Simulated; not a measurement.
Runs of the program on YCo5. Symmetry: P6/mmm, No. 191, hexagonal system. The conventional cell has a = 4.942 Å, b = 4.942 Å, c = 3.976 Å, α = 90.00°, β = 90.00°, γ = 120.00°. Y (site symmetry 6/mmm) has 18 Co at 2.85 to 3.17 Å as nearest neighbours. Co (site symmetry mmm) has 8 Co at 2.45 to 2.47 Å as nearest neighbours. Around Co (site symmetry -6m2) lie 6 Co at 2.45 Å.

```csv
fixed moment (μB),pressure (GPa),moment (μB)
5.0,(a),5.00
10.0,3.4,10.00
12.5,9.2,12.50
20.0,39.4,20.00
15.0,16.6,15.00
```

Alike in all rows: task single point; level PBE; potentials or basis built-in PAW; spin collinear, ferromagnetic start; cell as given; k mesh 5 × 5 × 6; cutoff (eV) 420; smearing fermi-dirac 0.05 eV.

Question: Estimate the missing entries.

Answer: (a) -5.8.

Caveats: the total moment is fixed, so each spin has its own Fermi level; the thresholds are loose for stress; the pressure on the cell as given is tens of GPa (some runs).

Run times: 5 timed runs behind this (PBE single point; inputs of 6 atoms) needed 11 to 20 s of wall time each (median 12 s), on 2 threads of Arm Neoverse V1. The hosts were shared with other jobs. The program was a development build.
